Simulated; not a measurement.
**NMR crystallography of Cu2O with Na replacing Cu: given against relaxed positions**

Start: a supercell of Cu2O (cuprite type, Pn-3m) built from a structure deposited in the COD (the entry's cell lengths or inner coordinates differ somewhat from later room-temperature determinations), with all atoms left at the host's positions.

Space group R-3m:H (No. 166); a = 12.0491, c = 7.3785 Å, γ = 120.00°.

```csv
site,Wyckoff,site symmetry,x,y,z
Na,3a,-3m,0.0000,0.0000,0.0000
Cu2,9e,.2/m,0.6667,0.8333,0.3333
Cu5,18h,.m,0.9167,0.0833,0.3333
Cu6,18f,.2,0.2500,0.2500,0.0000
O17,6c,3m,0.0000,0.0000,0.7500
O18,18h,.m,0.6667,0.8333,0.0833
```

One atom of each set is listed; the run and its k-mesh use a cell of 24 atoms with edges of 7.38, 7.38, 7.38 Å.

Computed with an electronic-structure code: DFT, PBE, plane waves and PAW, scalar-relativistic, 420 eV cutoff, Γ-centred 3×3×3 k-points, Fermi–Dirac smearing 0.01 eV.

The largest force at the start is 3.2 eV/Å. Relaxing the ions at fixed cell moves them by 0.217 Å at most (atom 17, O) and 0.098 Å rms. End positions:

Na (0.0000, 0.0000, 0.0000)
Cu2 (0.6667, 0.8333, 0.3333)
Cu5 (0.9165, 0.0835, 0.3493)
Cu6 (0.2573, 0.2573, 0.0000)
O17 (0.0000, 0.0000, 0.7206)
O18 (0.6703, 0.8352, 0.0833)

```tsv
site	moved (Å)	first shell before	first shell after	V_zz before (10²¹ V/m²)	η before
Na	0.000	2 O at 1.84 Å, angle 180°	2 O at 2.06 Å, angle 180°	-8.39	0.00
Cu2	0.000	2 O at 1.84 Å, angle 180°	2 O at 1.85 Å, angle 180°	-5.49	0.13
Cu5	0.118	2 O at 1.84 Å, angle 180°	2 O at 1.82–1.84 Å, angle 179°	-5.59	0.13
Cu6	0.087	2 O at 1.84 Å, angle 180°	2 O at 1.83 Å, angle 172°	-5.07	0.30
O17	0.217	1 Na at 1.84 Å, 3 Cu at 1.84 Å	3 Cu at 1.82 Å, 1 Na at 2.06 Å	-7.24	0.00
O18	0.038	4 Cu at 1.84 Å	4 Cu at 1.83–1.85 Å	0.28	0.77
```

Q: How do the gradients change?

A: 

| site | V_zz after | η after | change of V_zz |
| --- | --- | --- | --- |
| Na | -4.96 | 0.00 | +3.43 |
| Cu2 | -5.52 | 0.27 | -0.03 |
| Cu5 | -6.00 | 0.25 | -0.41 |
| Cu6 | -5.49 | 0.19 | -0.42 |
| O17 | -7.28 | 0.00 | -0.04 |
| O18 | 0.80 | 0.62 | – |

The largest change of V_zz along a kept axis is on Na, from -8.39 to -4.96. In per cent, |V_zz| changes by -41 on Na, 0 to +8 on Cu, +1 on O (all sites that start above 0.5). On O18 the largest principal value lies along another axis in the second run, so the two V_zz can't be compared directly.

The defect repeats with the cell of 24 atoms, so it feels its images: sites between two images don't show the values beside a lone defect, and zeros or small values of η there can come from the images' arrangement. Cu carries a gradient in the pure host already, so the values there aren't the defect's effect alone. Semilocal functionals underestimate gradients at Cu(I) with two or three neighbours, in Cu₂O by a fifth to nearly a half. With a gap of 0.6 eV on this mesh, small gradients can still move by 0.1 × 10²¹ V/m² or more as the k-mesh gets denser. The cell keeps the host's lattice, where the PBE pressure is 6 GPa.
Before: The neighbours have not yet relaxed around the defect (largest force 3.2 eV/Å), so the values at and beside it are those of a strained start, not of the defect in a real crystal.
After: The relaxation keeps the site symmetry -3m of the start, so the impurity can't leave its site, and an angle of 180° at it is imposed, not found; a start off the site could end lower.

Run times: of two timed runs behind this (inputs of 24 atoms), the shorter took 48 s of wall time and the longer 3.8 min, on one thread of Arm Neoverse V1. Launch command: `dft run input.yaml --threads 1 --pin off --max-ram 3072MiB --backend cpu --events-out ev --progress --plain --runs-dir out`. The machines were shared, so the times are rough. The program was a development build.
